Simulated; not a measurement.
# Fe3Ni (Pm-3m)

Computed with DFT PBE, scalar-relativistic, plane waves, PAW.

Cutoff 420 eV; k points 12×12×12 on the computed 4-atom cell (Γ-centred); Gaussian smearing, width 0.10 eV; collinear spin from starting moments 2.82 2.82 2.82 0.74 μB.

The structure is relaxed at this level of theory with its symmetry kept. Whether it is the stable form of this composition wasn't checked.

```cif
data_structure
_symmetry_space_group_name_H-M 'Pm-3m'
_symmetry_Int_Tables_number 221
_cell_length_a 3.5929
_cell_length_b 3.5929
_cell_length_c 3.5929
_cell_angle_alpha 90.000
_cell_angle_beta 90.000
_cell_angle_gamma 90.000
_cell_volume 46.38
loop_
_atom_site_label
_atom_site_type_symbol
_atom_site_symmetry_multiplicity
_atom_site_Wyckoff_symbol
_atom_site_fract_x
_atom_site_fract_y
_atom_site_fract_z
_atom_site_occupancy
Fe1 Fe 3 c 0.00000 0.50000 0.50000 1
Ni1 Ni 1 a 0.00000 0.00000 0.00000 1
```

* Space group: Pm-3m (No. 221)
* Volume per atom: 11.60 Å³
* Formation energy from the elements' standard states (uncorrected): +0.050 eV/atom
* Kohn–Sham band gap: none (metal)
* Density of states at the Fermi level: 4.54 states/eV per cell
* Löwdin character within 0.5 eV of the Fermi level: Fe 3d 76 %, Ni 3d 16 %
* Bader charges (e): Fe (3 in the cell) 0.12, Ni (1 in the cell) -0.37
* Total moment: 8.21 μB per cell
* Site moments (μB; atoms counted from 1 over the whole cell): Fe (atom 1) 2.57, Fe (atom 2) 2.57, Fe (atom 3) 2.57, Ni (atom 4) 0.68

Only this magnetic start was tried.

Cost: 9 runs of about 2.4 core-minutes in all, on AMD EPYC 9R45 (Zen 5) (shared hosts).